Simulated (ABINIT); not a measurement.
## TaN: equation of state with PBE

Crystal: TaN.

```
Ta N
1.0
     0.00000    2.21132    2.21132
     2.21132    0.00000    2.21132
     2.21132    2.21132    0.00000
Ta N
1 1
Direct
  0.50000 0.50000 0.50000
  0.00000 0.00000 0.00000
```

The cell comes from a database or a generator and needn't be the stable form of this composition.

| Property | Result |
| --- | --- |
| Program | ABINIT 10.8.3 (patched build) |
| Task | equation of state |
| Functional | PBE |
| Potentials or basis | PseudoDojo NC SR PBE v0.5 standard |
| Cutoff | 1143 eV |
| k mesh | 10 × 10 × 10 |
| Occupations | fermi-dirac, width 0.05 eV |
| Spin | no spin polarisation |

| Item | Value |
| --- | --- |
| Equilibrium volume | 10.76 Å³/atom |
| Bulk modulus | 329 GPa |
| Pressure derivative of the bulk modulus | 4.4 |

Energy against volume, from the lowest point:
```
volume (Å³/atom)  energy (meV/atom)
          10.164              37.19
          10.381              14.36
          10.597               2.33
          10.813               0.00
          11.030               6.36
          11.246              20.51
          11.462              41.65
```

Run time: 110 s on 1 thread of AMD EPYC 9R45 96-Core Processor (Zen 5) (shared host), peak memory 0.12 GiB.

Caveat: pressures at fixed basis lie under the slope of the energies. The run has no spin-orbit coupling, so splittings on Ta are missing.
